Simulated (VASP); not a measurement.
# TiAl2 (Cmmm) in VASP: single point with PBE+D3(BJ)

Aim: the single point of TiAl2 with PBE+D3(BJ).

All numbers are computed with VASP 6.6.1; they aren't measurements. Logs are shortened: lines on timing, memory, paths and dates and some standing lists are left out, and cuts for length are marked.

**1. The structure**

Symmetry: Cmmm, No. 65, orthorhombic system. Conventional cell: a = 3.879 Å, b = 11.983 Å, c = 3.950 Å, α = 90.00°, β = 90.00°, γ = 90.00°. Ti (site symmetry m2m) has 10 Al at 2.70 to 2.85 Å and 2 Ti at 2.97 Å as nearest neighbours. Al (site symmetry mmm) is surrounded by 4 Ti at 2.70 Å and 8 Al at 2.77 to 2.86 Å. Al (site symmetry mmm) has 4 Ti at 2.72 Å and 8 Al at 2.77 to 2.83 Å as nearest neighbours. Al (site symmetry m2m) has 6 Al at 2.69 to 2.86 Å and 6 Ti at 2.77 to 2.85 Å as nearest neighbours.

The cell comes from a database or a generator and needn't be the stable form of this composition.

**2. Single point, PBE+D3(BJ)**

Contents of INCAR:

```
SYSTEM = TiAl2
ALGO = Fast ; EDIFF = 1E-6
ENCUT = 520 ; GGA = PE
ISIF = 2 ; ISMEAR = 0
IVDW = 12 ; LASPH = .True.
LCHARG = .False. ; LREAL = .False.
LWAVE = .False. ; NBANDS = 27
NELM = 100 ; PREC = Accurate
SIGMA = 0.1
```

Contents of KPOINTS:

```
k-points
0
Gamma
  10 10 10
  0 0 0
```

Contents of POSCAR:

```
TiAl2
1.0
    1.9394382427     -5.9916132959      0.0000000000
    1.9394382427      5.9916132959      0.0000000000
    0.0000000000      0.0000000000      3.9502429131
Ti Al
2 4
Direct
    0.8436433142      0.1563566858      0.0000000000
    0.1563566858      0.8436433142      0.0000000000
    0.5000000000      0.5000000000      0.0000000000
    0.0000000000      0.0000000000      0.5000000000
    0.6723823063      0.3276176937      0.5000000000
    0.3276176937      0.6723823063      0.5000000000
```

Potentials or basis: VASP PAW PBE potentials, release 64 (Ti_sv, Al).

On the command line:

```console
> cat potpaw_PBE.64/Ti_sv/POTCAR potpaw_PBE.64/Al/POTCAR > POTCAR
> mpirun -np 1 vasp_std > vasp.out
```

OUTCAR:

```text
SYSTEM = TiAl2
   EDIFF = 1E-6
   ENCUT = 520
   GGA = PE
   ISIF = 2
   ISMEAR = 0
   IVDW = 12
   LASPH = .True.
   LREAL = .False.
   NELM = 100
   PREC = Accurate
 IVDW          = 12

 ion  position               nearest neighbor table
   1  0.844  0.156  0.000-   3 2.70   3 2.70   4 2.72   4 2.72   6 2.77   6 2.77   6 2.77   6 2.77
                             5 2.85   5 2.85
   2  0.156  0.844  0.000-   3 2.70   3 2.70   4 2.72   4 2.72   5 2.77   5 2.77   5 2.77   5 2.77
                             6 2.85   6 2.85
   3  0.500  0.500  0.000-   2 2.70   1 2.70   2 2.70   1 2.70   4 2.77   4 2.77   4 2.77   4 2.77
                             6 2.86   5 2.86   5 2.86   6 2.86
   4  0.000  0.000  0.500-   1 2.72   2 2.72   1 2.72   2 2.72   3 2.77   3 2.77   3 2.77   3 2.77
                             5 2.83   6 2.83   5 2.83   6 2.83
   5  0.672  0.328  0.500-   6 2.69   6 2.69   2 2.77   2 2.77   2 2.77   2 2.77   4 2.83   4 2.83
                             1 2.85   1 2.85   3 2.86   3 2.86
   6  0.328  0.672  0.500-   5 2.69   5 2.69   1 2.77   1 2.77   1 2.77   1 2.77   4 2.83   4 2.83
                             2 2.85   2 2.85   3 2.86   3 2.86

  LATTYP: Found a base centered orthorhombic cell.
 ALAT       =     3.8788764854
 B/A-ratio  =     3.0893550328
 C/A-ratio  =     1.0183987368

  Lattice vectors:

 A1 = (   1.9394382427,  -5.9916132959,   0.0000000000)
 A2 = (   1.9394382427,   5.9916132959,   0.0000000000)
 A3 = (   0.0000000000,   0.0000000000,   3.9502429131)

Analysis of symmetry for initial positions (statically):
=====================================================================
 Subroutine PRICEL returns:
 Original cell was already a primitive cell.

 Routine SETGRP: Setting up the symmetry group for a
 base centered orthorhombic supercell.

 Subroutine GETGRP returns: Found  8 space group operations
 (whereof  8 operations were pure point group operations)
 out of a pool of  8 trial point group operations.

The static configuration has the point symmetry D_2h.

Analysis of symmetry for dynamics (positions and initial velocities):
=====================================================================
 Subroutine PRICEL returns:
 Original cell was already a primitive cell.

 Routine SETGRP: Setting up the symmetry group for a
 base centered orthorhombic supercell.

 Subroutine GETGRP returns: Found  8 space group operations
 (whereof  8 operations were pure point group operations)
 out of a pool of  8 trial point group operations.

The dynamic configuration has the point symmetry D_2h.

 Subroutine INISYM returns: Found  8 space group operations
 (whereof  8 operations are pure point group operations),
 and found     1 'primitive' translations

----------------------------------------------------------------------------------------

                                     Primitive cell

  volume of cell :      91.8065

  direct lattice vectors                    reciprocal lattice vectors
     1.939438243 -5.991613296  0.000000000     0.257806611 -0.083449978  0.000000000
     1.939438243  5.991613296  0.000000000     0.257806611  0.083449978  0.000000000
     0.000000000  0.000000000  3.950242913     0.000000000  0.000000000  0.253148989

  length of vectors
     6.297686129  6.297686129  3.950242913     0.270976286  0.270976286  0.253148989

  position of ions in fractional coordinates (direct lattice)
     0.843643314  0.156356686  0.000000000
     0.156356686  0.843643314  0.000000000
     0.500000000  0.500000000  0.000000000
     0.000000000  0.000000000  0.500000000
     0.672382306  0.327617694  0.500000000
     0.327617694  0.672382306  0.500000000

  ion indices of the primitive-cell ions
   primitive index   ion index
                 1           1
                 2           2
                 3           3
                 4           4
                 5           5
                 6           6

----------------------------------------------------------------------------------------

 KPOINTS: k-points

Automatic generation of k-mesh.
 Grid dimensions read from file:
 generate k-points for:   10   10   10

 Generating k-lattice:

  Cartesian coordinates                     Fractional coordinates (reciprocal lattice)
     0.025780661 -0.008344998  0.000000000     0.100000000  0.000000000  0.000000000
     0.025780661  0.008344998  0.000000000     0.000000000  0.100000000  0.000000000
     0.000000000  0.000000000  0.025314899     0.000000000  0.000000000  0.100000000

  Length of vectors
     0.027097629  0.027097629  0.025314899

  Shift w.r.t. Gamma in fractional coordinates (k-lattice)
     0.000000000  0.000000000  0.000000000

 Subroutine IBZKPT returns following result:
 ===========================================

 Found    186 irreducible k-points:

 Following reciprocal coordinates:
            Coordinates               Weight
  0.000000  0.000000  0.000000      1.000000
  0.100000  0.000000  0.000000      4.000000
  0.200000  0.000000  0.000000      4.000000
  0.300000  0.000000  0.000000      4.000000
  0.400000  0.000000  0.000000      4.000000
  0.500000  0.000000  0.000000      2.000000
[... 16 lines left out ...]
  0.300000  0.300000  0.000000      2.000000
  0.400000  0.300000  0.000000      4.000000
 [... further k-points ...]
   k-points           NKPTS =    186   k-points in BZ     NKDIM =    186   number of bands    NBANDS=     27
   number of dos      NEDOS =    301   number of ions     NIONS =      6
   total plane-waves  NPLWV =  69120
   dimension x,y,z NGX =    48 NGY =   48 NGZ =   30
   dimension x,y,z NGXF=    96 NGYF=   96 NGZF=   60
   ions per type =               2   4
   NGX,Y,Z   is equivalent  to a cutoff of  12.67, 12.67, 12.63 a.u.
   NGXF,Y,Z  is equivalent  to a cutoff of  25.34, 25.34, 25.25 a.u.
 SYSTEM =  TiAl2
   PREC   = accura    normal or accurate (medium, high low for compatibility)
   ISTART =      0    job   : 0-new  1-cont  2-samecut
   ICHARG =      2    charge: 1-file 2-atom 10-const
   ISPIN  =      1    spin polarized calculation?
   LNONCOLLINEAR =      F non collinear calculations
   LSORBIT =      F    spin-orbit coupling
   LASPH  =      T    aspherical Exc in radial PAW
   ENCUT  =  520.0 eV  38.22 Ry    6.18 a.u.  11.71 11.71  7.34*2*pi/ulx,y,z
   NELM   =    100;   NELMIN=  2; NELMDL= -5     # of ELM steps
   EDIFF  = 0.1E-05   stopping-criterion for ELM
   LREAL  =      F    real-space projection
   EDIFFG = 0.1E-04   stopping-criterion for IOM
   NSW    =      0    number of steps for IOM
   IBRION =     -1    ionic relax: 0-MD 1-quasi-New 2-CG
   NFREE  =      0    steps in history (QN), initial steepest desc. (CG)
   ISIF   =      2    stress and relaxation
   ISYM   =      2    0-nonsym 1-usesym 2-fastsym
   POTIM  = 0.5000    time-step for ionic-motion
   TEBEG  =    0.0;   TEEND  =   0.0 temperature during run
   PSTRESS=    0.0 pullay stress
   NELECT =      36.0000    total number of electrons
   NUPDOWN=      -1.0000    fix difference up-down
   EMIN   =  10.00;   EMAX   =-10.00  energy-range for DOS
   EFERMI =   0.00;   METHOD = LEGACY
   ISMEAR =     0;   SIGMA  =   0.10  broadening in eV -4-tet -1-fermi 0-gaus
   EFERMI_NEDOS =   21; number of points for ismear=-14 and -15
   IALGO  =     68    algorithm
   IMIX   =      4    mixing-type and parameters
     AMIX     =   0.40;   BMIX     =  1.00
     AMIX_MAG =   1.60;   BMIX_MAG =  1.00
  volume/ion in A,a.u.               =      15.30       103.26
  Fermi-wavevector in a.u.,A,eV,Ry     =   1.198260  2.264384 19.535621  1.435828
  Thomas-Fermi vector in A             =   2.334154
   LORBIT       =      0    0 simple, 1 ext, 2 COOP (PROOUT), +10 PAW based schemes
   GGA     = PE    functional components
   LHFCALC =     F    Hartree Fock is set to
   AEXX    =    0.0000 exact exchange contribution
   IVDW    =    12    specifies the selected vdW correction
   LEPSILON=     F    determine dielectric tensor
   LRPA    =     F    only Hartree local field effects (RPA)
 non-spin polarized calculation
 RMM-DIIS sequential band-by-band and
 Gauss-broadening in eV      SIGMA  =   0.10
  energy-cutoff  :      520.00
  volume of cell :       91.81
 maximum number of plane-waves:      2497
   NGX = 23   NGY = 23   NGZ = 15

 number of electron      35.9999992 magnetization

 Free energy of the ion-electron system (eV)
  ---------------------------------------------------
  ext. energy  EPLUGINS =         0.00000000
  ---------------------------------------------------
  free energy    TOTEN  =       -33.16553124 eV

  energy without entropy =      -33.15240758  energy(sigma->0) =      -33.15896941

 E-fermi :   8.9205     XC(G=0): -11.0137

 val. band max:        8.9155896129   @ k =   0.4000   0.0000   0.3000
 cond. band min:       8.9213824354   @ k =   0.1000   0.0000   0.0000
 fundamental gap:      0.0057928224
 Fermi energy:         8.9205387109

 k-point     1 :       0.0000    0.0000    0.0000
  band No.  band energies     occupation
      1     -47.7074      2.00000
      2     -47.6744      2.00000
      3     -24.0732      2.00000
      4     -24.0368      2.00000
      5     -24.0346      2.00000
      6     -24.0123      2.00000
[... 19 lines left out ...]
     26      12.6040      0.00000
     27      13.0039      0.00000

 k-point     2 :       0.1000    0.0000    0.0000
  band No.  band energies     occupation
      1     -47.7065      2.00000
      2     -47.6751      2.00000
      3     -24.0722      2.00000
      4     -24.0376      2.00000
      5     -24.0352      2.00000
      6     -24.0162      2.00000
[... 19 lines left out ...]
     26      13.0637      0.00000
     27      13.1861      0.00000

 k-point     3 :       0.2000    0.0000    0.0000
  band No.  band energies     occupation
      1     -47.7039      2.00000
      2     -47.6772      2.00000
      3     -24.0692      2.00000
      4     -24.0397      2.00000
      5     -24.0376      2.00000
      6     -24.0256      2.00000
[... 594 lines left out ...]
      1     -47.6945      2.00000
      2     -47.6855      2.00000
      3     -24.0581      2.00000
      4     -24.0497      2.00000
      5     -24.0488      2.00000
      6     -24.0397      2.00000
[... 19 lines left out ...]
     26      12.1256      0.00000
     27      12.8972      0.00000

 k-point    24 :       0.4000    0.3000    0.0000
  band No.  band energies     occupation
      1     -47.6992      2.00000
      2     -47.6812      2.00000
      3     -24.0635      2.00000
      4     -24.0443      2.00000
      5     -24.0411      2.00000
      6     -24.0320      2.00000
[... 19 lines left out ...]
     26      12.2287      0.00000
     27      12.5750      0.00000

 [... further k-points ...]

------------------------ aborting loop because EDIFF is reached ----------------------------------------

 Edisp (eV)   -2.75840

 E8    (eV) :    -1.2662

  FORCE on cell =-STRESS in cart. coord.  units (eV):
  Direction    XX          YY          ZZ          XY          YZ          ZX
  --------------------------------------------------------------------------------------
  -------------------------------------------------------------------------------------
  Total      -0.03512    -0.02668    -0.02333     0.00000     0.00000     0.00000
  in kB      -0.61295    -0.46554    -0.40711     0.00000     0.00000     0.00000
  external pressure =       -0.50 kB  Pullay stress =        0.00 kB

 VOLUME and BASIS-vectors are now :
 -----------------------------------------------------------------------------
  energy-cutoff  :      520.00
  volume of cell :       91.81
      direct lattice vectors                 reciprocal lattice vectors
     1.939438243 -5.991613296  0.000000000     0.257806611 -0.083449978  0.000000000
     1.939438243  5.991613296  0.000000000     0.257806611  0.083449978  0.000000000
     0.000000000  0.000000000  3.950242913     0.000000000  0.000000000  0.253148989

 POSITION                                       TOTAL-FORCE (eV/Angst)
 -----------------------------------------------------------------------------------
      1.93944     -4.11796      0.00000        -0.000000     -0.000467      0.000000
      1.93944      4.11796      0.00000        -0.000000      0.000467      0.000000
      1.93944      0.00000      0.00000         0.000000      0.000000      0.000000
      0.00000      0.00000      1.97512        -0.000000      0.000000      0.000000
      1.93944     -2.06570      1.97512        -0.000000     -0.000026      0.000000
      1.93944      2.06570      1.97512        -0.000000      0.000026      0.000000
 -----------------------------------------------------------------------------------
    total drift:                                0.000000     -0.000000      0.000000

  FREE ENERGIE OF THE ION-ELECTRON SYSTEM (eV)
  ---------------------------------------------------
  free  energy   TOTEN  =       -35.9239344359 eV

  energy  without entropy=      -35.9108107767  energy(sigma->0) =      -35.91737261
```

It took 19 min on 1 thread of Intel Xeon Platinum 8488C (Sapphire Rapids), shared host; peak memory 0.54 GiB.

What came out:

| Quantity | Value |
| --- | --- |
| Free energy | -35.9239 eV |
| Pressure | 0.0 GPa |
| Band gap on the k mesh | none (metal or under the smearing width) |
| Dispersion energy per atom | -0.460 eV |

Levels at points of the mesh, in eV from the Fermi level:
```csv
k point,band 14,band 15,band 16,band 17,band 18,band 19,band 20,band 21,band 22,band 23
"(0.00, 0.00, 0.00)",-1.76,-1.65,-0.71,-0.54,-0.50,0.37,0.57,0.87,1.02,1.08
"(0.50, 0.00, 0.00)",-1.97,-1.70,-1.31,-1.01,-0.28,0.84,1.19,1.35,1.52,1.83
"(0.50, 0.50, 0.00)",-2.03,-1.80,-1.28,-0.70,-0.53,0.23,1.21,1.23,1.26,1.58
"(0.00, 0.00, 0.50)",-2.57,-1.59,-0.87,-0.21,0.07,0.61,1.08,1.16,1.38,1.41
"(0.50, 0.00, 0.50)",-3.66,-2.47,-1.76,-1.54,-1.15,-0.57,1.31,1.36,1.37,1.65
"(0.50, 0.50, 0.50)",-2.14,-2.02,-0.87,0.07,0.88,0.99,1.40,1.54,1.76,1.77
```

Caveat: pairwise dispersion overbinds metals, which lowers pressure and volume.
